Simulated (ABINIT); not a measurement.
The system is HfTe2.

```
CELL_PARAMETERS angstrom
3.99240 0.00000 0.00000
-1.99620 3.45752 0.00000
0.00000 0.00000 7.03236
ATOMIC_POSITIONS crystal
Hf 0.00000 0.00000 0.00000
Te 0.66667 0.33333 0.75270
Te 0.33333 0.66667 0.24730
```

The cell is a database's computed one.

Base run:

* Program: ABINIT 10.8.3 (patched build)
* Functional: PBE
* Potentials or basis: PseudoDojo NC SR PBE v0.4.1 standard
* Cutoff: 952 eV
* k mesh: 6 × 6 × 3
* Occupations: fermi-dirac, width 0.05 eV
* Spin: no spin polarisation

Its results: band gap on the k mesh none (metal or under the smearing width); pressure 0.6 GPa; largest force 0.237 eV/Å.

Question: The run is repeated on the same cell with these changes: functional from PBE to PBEsol; potentials or basis from PseudoDojo NC SR PBE v0.4.1 standard to PseudoDojo NC SR PBEsol v0.4.1 standard; cutoff from 952 eV to 925 eV. What comes out?

Answer: Band gap on the k mesh none (metal or under the smearing width); pressure -2.3 GPa; largest force 0.012 eV/Å.

Caveats: this functional lacks dispersion, which binds the layers, so the pressure and a relaxed spacing across them are unreliable; the cutoff is short for stress, so the pressure is rough (some runs).

Wall-clock times with 3 atoms in the input: PBE single point, 2 min on one thread of Arm Neoverse V2; PBEsol single point, 2.1 min on one thread of Arm Neoverse V1. Launch command: `abinit run.abi > log 2>&1`. The times give a sense of scale, and aren't a controlled comparison. The hosts were shared with other jobs.
